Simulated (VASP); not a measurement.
# MgTe, energy difference of two geometries: which settings are enough?

MgTe, F-43m (no. 216), 2 atoms in the cell. PBE, energy difference of two geometries; PAW potentials Te, Mg (PBE set). VASP 6.6.1.

Wanted: energy difference within 0.5 meV/atom.

What the run is for: energy difference; Second geometry: volume scaled by 1.06.

Caution: the series after EDIFF ran at its loose choice, so their scatter is partly unfinished convergence.

The series start from Plane-wave cutoff (eV): 260; k-point mesh: 6 × 6 × 6; Precision mode (PREC): Accurate; Electronic threshold (eV): 1e-6; Aspherical gradient terms in the spheres (LASPH): yes; Electronic algorithm: ALGO=Normal. Each series keeps the choices made before it, and each single choice may use up half of a tolerance. Times cover all steps of a run.

## Plane-wave cutoff (eV)

| Plane-wave cutoff (eV) | Energy difference (meV/atom) | Time (s) |
|---|---|---|
| 160 | 2.82 | 9.5 |
| 200 | 3.20 | 10 |
| 230 | 3.39 | 10 |
| 260 | 3.40 | 13 |
| 300 | 3.48 | 15 |
| 350 | 3.49 | 16 |
| 420 | 3.51 | 17 |
| 520 | 3.53 | 26 |
| 600 (reference) | 3.55 | 37 |

Chosen: 230, the loosest value from which every tighter one stays within half of the tolerance.

## k-point mesh

| k-point mesh | Energy difference (meV/atom) |
|---|---|
| 2 × 2 × 2 | -29.35 |
| 3 × 3 × 3 | -3.03 |
| 4 × 4 × 4 | 2.11 |
| 5 × 5 × 5 | 3.14 |
| 6 × 6 × 6 | 3.39 |
| 8 × 8 × 8 | 3.47 |
| 9 × 9 × 9 | 3.48 |
| 12 × 12 × 12 (reference) | 3.48 |

Chosen: 6 × 6 × 6.

## Precision mode (PREC)

| Precision mode (PREC) | Energy difference (meV/atom) |
|---|---|
| SingleN | 1.43 |
| Normal | 3.41 |
| Accurate (reference) | 3.39 |

Chosen: Normal.

## Electronic threshold (eV)

| Electronic threshold (eV) | Energy difference (meV/atom) |
|---|---|
| 0.001 | 3.42 |
| 0.0001 | 3.42 |
| 1e-5 | 3.41 |
| 1e-6 | 3.41 |
| 1e-7 | 3.41 |
| 1e-8 (reference) | 3.41 |

Chosen: 0.001.

## Aspherical gradient terms in the spheres (LASPH)

| Aspherical gradient terms in the spheres (LASPH) | Energy difference (meV/atom) | Time (s) |
|---|---|---|
| yes | 3.42 | 5.9 |
| no | 3.41 | 3.7 |

Chosen: yes; no would be accurate enough too and is faster here.

## Electronic algorithm

| Electronic algorithm | Energy difference (meV/atom) | Time (s) |
|---|---|---|
| ALGO=Normal | 3.42 | 5.9 |
| ALGO=Fast | 3.42 | 5.9 |
| ALGO=VeryFast | 3.41 | 6.5 |
| ALGO=All ISEARCH=1 | 3.42 | 8.4 |
| ALGO=All ISEARCH=0 | 3.42 | 8.7 |
| ALGO=Damped TIME=0.4 | 3.44 | 8.7 |
| ALGO=Damped TIME=0.1 | 3.45 | 11 |

Chosen: ALGO=Normal; no other choice that stays within half of the tolerance saves 30 % of the time.

## All choices together

| Input | Energy difference (meV/atom) |
|---|---|
| the program's defaults (naive) | 1.51 |
| chosen settings | 3.42 |
| reference settings throughout | 3.63 |

The tolerance is met.

## The input

INCAR:
```
ALGO = Normal
EDIFF = 0.001
EFERMI = MIDGAP
ENCUT = 230
GGA = PE
GGA_COMPAT = F
ISIF = 2
ISMEAR = 0
LASPH = T
LCHARG = F
LREAL = F
LWAVE = F
NELM = 120
PREC = Normal
SIGMA = 0.03
```

KPOINTS:
```
Automatic mesh
0
Gamma
  6 6 6
  0 0 0
```

POSCAR.step1:
```
MgTe
1.0
    0.0000000000      3.2319988239      3.2319988239
    3.2319988239      0.0000000000      3.2319988239
    3.2319988239      3.2319988239      0.0000000000
Te Mg
1 1
Direct
    0.2500000000      0.2500000000      0.2500000000
    0.0000000000      0.0000000000      0.0000000000
```

POSCAR.step2:
```
MgTe
1.0
    0.0000000000      3.2953874429      3.2953874429
    3.2953874429      0.0000000000      3.2953874429
    3.2953874429      3.2953874429      0.0000000000
Te Mg
1 1
Direct
    0.2500000000      0.2500000000      0.2500000000
    0.0000000000      0.0000000000      0.0000000000
```

Commands (each step's output is kept before the next begins):
```
cat potpaw_PBE.64/Te/POTCAR potpaw_PBE.64/Mg/POTCAR > POTCAR
cp POSCAR.step1 POSCAR
mpirun -np 1 vasp_std > vasp.out
cp POSCAR.step2 POSCAR
mpirun -np 1 vasp_std > vasp.out
```

The chosen input took VASP 6.6.1 5.9 s on 1 core (Intel Xeon Platinum 8488C (Sapphire Rapids)), a shared host.

## An input that fails: too few electronic steps

The electronic loop stops at its limit of 7 steps.

Changes against the starting input:
```
- NELM = 120
+ NELM = 7
```
